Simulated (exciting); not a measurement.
# PrBi (Pm-3m) in exciting: a series of runs

One crystal, PrBi, is run at these levels: PBE, PBEsol; tasks: single point.

All numbers are computed with exciting sodium; they aren't measurements. Logs are shortened: lines on timing, memory, paths and dates and some standing lists are left out, and cuts for length are marked.

## Step 1: The crystal as given

The structure is cubic, space group Pm-3m (No. 221). The conventional cell has a = 4.010 Å, b = 4.010 Å, c = 4.010 Å, α = 90.00°, β = 90.00°, γ = 90.00°. Bi (site symmetry m-3m) is surrounded by 8 Pr at 3.47 Å. Pr (site symmetry m-3m) has 8 Bi at 3.47 Å as nearest neighbours.

Measurements of this composition are mostly on another form, of space group No. 225.

## Step 2: Single point, PBE, collinear spin, ferromagnetic start

input.xml

```xml
<input>
  <title>PrBi</title>
  <structure speciespath="./" tshift="false">
    <crystal scale="1">
      <basevect>7.578593554996 0.000000000000 0.000000000000</basevect>
      <basevect>0.000000000000 7.578593554996 0.000000000000</basevect>
      <basevect>0.000000000000 0.000000000000 7.578593554996</basevect>
    </crystal>
    <species speciesfile="Bi.xml" rmt="2.3">
      <atom coord="0.000000000000 0.000000000000 0.000000000000" bfcmt="0 0 0"/>
    </species>
    <species speciesfile="Pr.xml" rmt="2.3">
      <atom coord="0.500000000000 0.500000000000 0.500000000000" bfcmt="0 0 -8"/>
    </species>
  </structure>
  <groundstate do="fromscratch" ngridk="7 7 7" rgkmax="9.5" gmaxvr="14" lmaxapw="10" lmaxmat="10" lmaxvr="8" xctype="GGA_PBE" stype="Gaussian" swidth="0.00367493" nempty="26" ValenceRelativity="iora*" epsengy="1e-05" epspot="1e-05" maxscl="90" tforce="true" outputlevel="normal">
    <spin reducebf="0.5"/>
  </groundstate>
  <properties>
    <chargedensityplot>
      <plot3d>
        <box grid="21 21 21">
          <origin coord="0 0 0"/>
          <point coord="1 0 0"/>
          <point coord="0 1 0"/>
          <point coord="0 0 1"/>
        </box>
      </plot3d>
    </chargedensityplot>
    <elfplot>
      <plot3d>
        <box grid="21 21 21">
          <origin coord="0 0 0"/>
          <point coord="1 0 0"/>
          <point coord="0 1 0"/>
          <point coord="0 0 1"/>
        </box>
      </plot3d>
    </elfplot>
    <exccplot>
      <plot3d>
        <box grid="21 21 21">
          <origin coord="0 0 0"/>
          <point coord="1 0 0"/>
          <point coord="0 1 0"/>
          <point coord="0 0 1"/>
        </box>
      </plot3d>
    </exccplot>
  </properties>
</input>
```

Potentials or basis: all-electron LAPW+lo, shipped species files, valence relativity iora*.

Started as:

```
> OMP_NUM_THREADS=1 exciting_smp
```

INFO.OUT:

```text
================================================================================
EXCITING SODIUM started
[... 10 lines left out ...]

 Lattice vectors (cartesian) :
      7.5785935550      0.0000000000      0.0000000000
      0.0000000000      7.5785935550      0.0000000000
      0.0000000000      0.0000000000      7.5785935550

 Reciprocal lattice vectors (cartesian) :
      0.8290700988      0.0000000000      0.0000000000
      0.0000000000      0.8290700988      0.0000000000
      0.0000000000      0.0000000000      0.8290700988

 Unit cell volume                           :     435.2771291787
 Brillouin zone volume                      :       0.5698673255

 Species :    1 (Bi)
     parameters loaded from                 :    Bi.xml
     name                                   :    bismuth
     nuclear charge                         :     -83.00000000
     electronic charge                      :      83.00000000
     atomic mass                            :  380947.92830000
     muffin-tin radius                      :       2.30000000
     # of radial points in muffin-tin       :     450

     atomic positions (lattice) :
       1 :   0.00000000  0.00000000  0.00000000

     magnetic fields (cartesian) :
       1 :   0.00000000  0.00000000  0.00000000

 Species :    2 (Pr)
     parameters loaded from                 :    Pr.xml
     name                                   :    praseodymium
     nuclear charge                         :     -59.00000000
     electronic charge                      :      59.00000000
     atomic mass                            :  256858.93260000
     muffin-tin radius                      :       2.30000000
     # of radial points in muffin-tin       :     450

     atomic positions (lattice) :
       1 :   0.50000000  0.50000000  0.50000000

     magnetic fields (cartesian) :
       1 :   0.00000000  0.00000000 -8.00000000

 Total number of atoms per unit cell        :       2

 Spin treatment                             :    spin-polarised
 Global magnetic field (cartesian) :        0.00000000   0.00000000   0.00000000
 collinear magnetisation in z-direction

 Number of Bravais lattice symmetries       :      48
 Number of crystal symmetries               :      48

 k-point grid                               :       7    7    7
 Total number of k-points                   :      20
 k-point set is reduced with crystal symmetries

 R^MT_min * |G+k|_max (rgkmax)              :       9.50000000
 Species with R^MT_min                      :       1 (Bi)
 Maximum |G+k| for APW functions            :       4.13043478
 Maximum |G| for potential and density      :      14.00000000

 G-vector grid sizes                        :      36    36    36
 Total number of G-vectors                  :   20197

 Maximum angular momentum used for
     APW functions                          :      10
     computing H and O matrix elements      :      10
     potential and density                  :       8
     inner part of muffin-tin               :       2

 Total nuclear charge                       :    -142.00000000
 Total electronic charge                    :     142.00000000
 Total core charge                          :     114.00000000
 Total valence charge                       :      28.00000000

 Number of empty states                     :      26
 Total number of valence states             :      82

 Maximum Hamiltonian size                   :     561
 Maximum number of plane-waves              :     527
 Total number of local-orbitals             :      34

 Exchange-correlation type                  :      20
     Perdew-Burke-Ernzerhof, Phys. Rev. Lett. 77, 3865 (1996)
     Generalised gradient approximation (GGA)

 Smearing scheme                            :    Gaussian
 Smearing width                             :       0.00367493

 Using multisecant Broyden potential mixing
[... 16 lines left out ...]
+ SCF iteration number :    1                                                  +
++++++++++++++++++++++++++++++++++++++++++++++++++++++++++++++++++++++++++++++++
 Total energy                               :    -30739.57127391
 _______________________________________________________________
 Fermi energy                               :         0.39744848
 Kinetic energy                             :     35239.96194447
 Coulomb energy                             :    -65366.53868290
 Exchange energy                            :      -604.60464841
 Correlation energy                         :        -8.38988708
 No external B-field energy in total energy

 DOS at Fermi energy (states/Ha/cell)       :        26.98297053

 Electron charges :
     core                                   :       114.00000000
     core leakage                           :         0.01007169
     valence                                :        28.00000000
     interstitial                           :         8.21380149
     charge in muffin-tin spheres :
                  atom     1    Bi          :        80.15725818
                  atom     2    Pr          :        53.62894033
     total charge in muffin-tins            :       133.78619851
     total charge                           :       142.00000000
[... 338 lines left out ...]
 Moments :
     interstitial                           :         0.08287137
     moment in muffin-tin spheres :
                  atom     1    Bi          :        -0.03027710
                  atom     2    Pr          :         0.32525847
     total moment in muffin-tins            :         0.29498137
     total moment                           :         0.37785274

 RMS change in effective potential (target) :  0.262437      ( 0.100000E-04)
 Absolute change in total energy   (target) :   197.380      ( 0.100000E-04)
 Charge distance                   (target) :  0.701577E-01  ( 0.100000E-04)
 Abs. change in max-nonIBS-force   (target) :   0.00000      ( 0.500000E-04)

++++++++++++++++++++++++++++++++++++++++++++++++++++++++++++++++++++++++++++++++
[... 52 further cycles ...]
+ SCF iteration number :   63                                                  +
++++++++++++++++++++++++++++++++++++++++++++++++++++++++++++++++++++++++++++++++
 Total energy                               :    -30824.39517460
 _______________________________________________________________
 Fermi energy                               :         0.32530923
 Kinetic energy                             :     35187.21011261
 Coulomb energy                             :    -65396.11432800
 Exchange energy                            :      -607.08536529
 Correlation energy                         :        -8.40559392
 No external B-field energy in total energy

 DOS at Fermi energy (states/Ha/cell)       :       363.67398100

 Electron charges :
     core                                   :       114.00000000
     core leakage                           :         0.00961073
     valence                                :        28.00000000
     interstitial                           :         6.57660581
     charge in muffin-tin spheres :
                  atom     1    Bi          :        79.86870368
                  atom     2    Pr          :        55.55469051
     total charge in muffin-tins            :       135.42339419
     total charge                           :       142.00000000
[... 343 lines left out ...]
 Moments :
     interstitial                           :         0.27563722
     moment in muffin-tin spheres :
                  atom     1    Bi          :        -0.06036789
                  atom     2    Pr          :         2.23199771
     total moment in muffin-tins            :         2.17162982
     total moment                           :         2.44726704

 RMS change in effective potential (target) :  0.593628E-06  ( 0.100000E-04)
 Absolute change in total energy   (target) :  0.159255E-05  ( 0.100000E-04)
 Charge distance                   (target) :  0.594461E-09  ( 0.100000E-04)
 Abs. change in max-nonIBS-force   (target) :   0.00000      ( 0.500000E-04)

++++++++++++++++++++++++++++++++++++++++++++++++++++++++++++++++++++++++++++++++
| Convergency criteria checked for the last 2 iterations                       +
| Convergence targets achieved. Performing final SCF iteration                 +
++++++++++++++++++++++++++++++++++++++++++++++++++++++++++++++++++++++++++++++++
 Total energy                               :    -30824.39548918
 _______________________________________________________________
 Fermi energy                               :         0.32530922
 Kinetic energy                             :     35187.21008620
 Coulomb energy                             :    -65396.11460694
 Exchange energy                            :      -607.08537446
 Correlation energy                         :        -8.40559399
 No external B-field energy in total energy

 DOS at Fermi energy (states/Ha/cell)       :       363.67303922

 Electron charges :
     core                                   :       114.00000000
     core leakage                           :         0.00961073
     valence                                :        28.00000000
     interstitial                           :         6.57660802
     charge in muffin-tin spheres :
                  atom     1    Bi          :        79.86870245
                  atom     2    Pr          :        55.55468953
     total charge in muffin-tins            :       135.42339198
     total charge                           :       142.00000000

 Moments :
     interstitial                           :         0.27563963
     moment in muffin-tin spheres :
                  atom     1    Bi          :        -0.06036762
                  atom     2    Pr          :         2.23199636
     total moment in muffin-tins            :         2.17162875
     total moment                           :         2.44726838

++++++++++++++++++++++++++++++++++++++++++++++++++++++++++++++++++++++++++++++++
+ Self-consistent loop stopped                                                 +
++++++++++++++++++++++++++++++++++++++++++++++++++++++++++++++++++++++++++++++++
 STATE.OUT is written

--------------------------------------------------------------------------------
- Writing atomic positions and forces                                          -
--------------------------------------------------------------------------------

 Atomic positions (lattice) :
 atom     1  Bi  :     0.00000000    0.00000000    0.00000000
 atom     2  Pr  :     0.50000000    0.50000000    0.50000000

 Total atomic forces including IBS (cartesian) :
 atom     1  Bi  :    -0.00000000    0.00000000    0.00000000
 atom     2  Pr  :     0.00000000   -0.00000000    0.00000000

 Atomic force components including IBS (cartesian) :
 atom     1  Bi  :    -0.00000000    0.00000000    0.00000000   HF force
                 :    -0.00000000    0.00000000    0.00000000   core correction
                 :    -0.00000000   -0.00000000    0.00000000   IBS correction
 atom     2  Pr  :     0.00000000    0.00000000    0.00000000   HF force
                 :     0.00000000    0.00000000    0.00000000   core correction
                 :     0.00000000    0.00000000    0.00000000   IBS correction

********************************************************************************
[... 7 lines left out ...]
| EXCITING SODIUM stopped                                                      =
================================================================================
```

Wall time 16 min (1 thread of Arm Neoverse V2, shared host); peak memory 0.2 GiB.

What came out:

```yaml
Free_energy: -838774.5983 eV
Band_gap_on_the_k_mesh: none (metal or under the smearing width)
Net_moment: 2.45 μB per cell
Site_moments: Bi -0.06; Pr +2.23 μB
All_electrons_inside_the_program's_atomic_spheres: Bi 79.87; Pr 55.55 (radii Bi 2.3, Pr 2.3 bohr)
Density_of_states_at_the_Fermi_level: 13.36 states/eV per cell
```

Caveat: the magnetic or orbital state may not be the lowest; the log's total energy holds no entropy term; the free energy is that total less TS from the occupations; spin-orbit coupling is left out, which moves the levels of the heavy elements; without U or exact exchange the f levels are misplaced, which can close gaps and shift moments and volumes. The state reached can hang on the start; a lower one may exist.

## Step 3: Single point, PBEsol, collinear spin, ferromagnetic start

input.xml, as its differences from that of step 2:

```diff
@@ -15,3 +15,3 @@
   </structure>
-  <groundstate do="fromscratch" ngridk="7 7 7" rgkmax="9.5" gmaxvr="14" lmaxapw="10" lmaxmat="10" lmaxvr="8" xctype="GGA_PBE" stype="Gaussian" swidth="0.00367493" nempty="26" ValenceRelativity="iora*" epsengy="1e-05" epspot="1e-05" maxscl="90" tforce="true" outputlevel="normal">
+  <groundstate do="fromscratch" ngridk="7 7 7" rgkmax="9.5" gmaxvr="14" lmaxapw="10" lmaxmat="10" lmaxvr="8" xctype="GGA_PBE_SOL" stype="Gaussian" swidth="0.00073499" nempty="26" ValenceRelativity="iora*" epsengy="1e-05" epspot="1e-05" maxscl="90" tforce="true" outputlevel="normal">
     <spin reducebf="0.5"/>
```

Potentials or basis: all-electron LAPW+lo, shipped species files, valence relativity iora*.

Started as:

```
> OMP_NUM_THREADS=1 exciting_smp
```

Wall time 11 min (1 thread of Arm Neoverse V2, shared host); peak memory 0.19 GiB.

Results (log left out):

```
Free energy                                       : -838525.6036 eV
Band gap on the k mesh                            : none (metal or under the smearing width)
Net moment                                        : 2.44 μB per cell
Site moments                                      : Bi -0.06; Pr +2.21 μB
All electrons inside the program's atomic spheres : Bi 79.87; Pr 55.54 (radii Bi 2.3, Pr 2.3 bohr)
```

Levels at points of the mesh, in eV from the Fermi level:
Spin up:
| k point | band 13 | band 14 | band 15 | band 16 | band 17 | band 18 | band 19 | band 20 |
| --- | --- | --- | --- | --- | --- | --- | --- | --- |
| (0.00, 0.00, 0.00) | -0.34 | -0.34 | -0.34 | -0.06 | 0.38 | 0.38 | 0.38 | 1.32 |
Spin down:
```csv
k point,band 9,band 10,band 11,band 12,band 13,band 14,band 15,band 16,band 17,band 18
"(0.00, 0.00, 0.00)",-17.14,-11.19,0.02,0.02,0.39,0.39,0.39,1.35,1.35,1.35
```

Caveat: the magnetic or orbital state may not be the lowest; the log's total energy holds no entropy term; the free energy is that total less TS from the occupations; spin-orbit coupling is left out, which moves the levels of the heavy elements; without U or exact exchange the f levels are misplaced, which can close gaps and shift moments and volumes.
